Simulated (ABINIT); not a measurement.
The system is AgI.

```xyz
2
Lattice="0.0000 3.2365 3.2365 3.2365 0.0000 3.2365 3.2365 3.2365 0.0000" Properties=species:S:1:pos:R:3 pbc="T T T"
I     4.8548    4.8548    4.8548
Ag    0.0000    0.0000    0.0000
```

Measurements of this composition are mostly on another form, of space group No. 229.

* Program: ABINIT 10.8.3 (patched build)
* Task: single point
* Functional: PBE
* Potentials or basis: JTH PAW PBE v2.0
* Cutoff: 463 eV
* k mesh: 7 × 7 × 7
* Occupations: fermi-dirac, width 0.05 eV
* Spin: no spin polarisation

On this cell: pressure 2.5 GPa; largest force zero by symmetry; band gap on the k mesh 1.35 eV, direct.

The same run follows on a disturbed copy (atoms moved at random, drawn with an rms of 0.05 Å):

```xyz
2
Lattice="0.0000 3.2365 3.2365 3.2365 0.0000 3.2365 3.2365 3.2365 0.0000" Properties=species:S:1:pos:R:3 pbc="T T T"
I     4.8539    4.8442    4.8649
Ag   -0.0463   -0.0280   -0.0167
```

Q: What changes?

A: The energy moves by +2.3 meV/atom; pressure 2.6 GPa; largest force 0.170 eV/Å; band gap on the k mesh 1.32 eV, direct.

Forces on the atoms (eV/Å):
```
I   -0.132 -0.064 -0.085
Ag   0.132  0.064  0.085
```

Stress tensor (GPa, compression positive):
```
2.56 0.36 0.26
0.36 2.59 0.58
0.26 0.58 2.58
```

Caveats: spin-orbit coupling is left out, which moves the levels of the heavy elements.

Of two timed runs behind this (PBE single point; inputs of 2 atoms), the shorter needed 17 s of wall time and the longer 1.9 min, on one thread of Arm Neoverse V1. Launch command: `abinit run.abi > log 2>&1`. The hosts were shared with other jobs, which can slow a run.
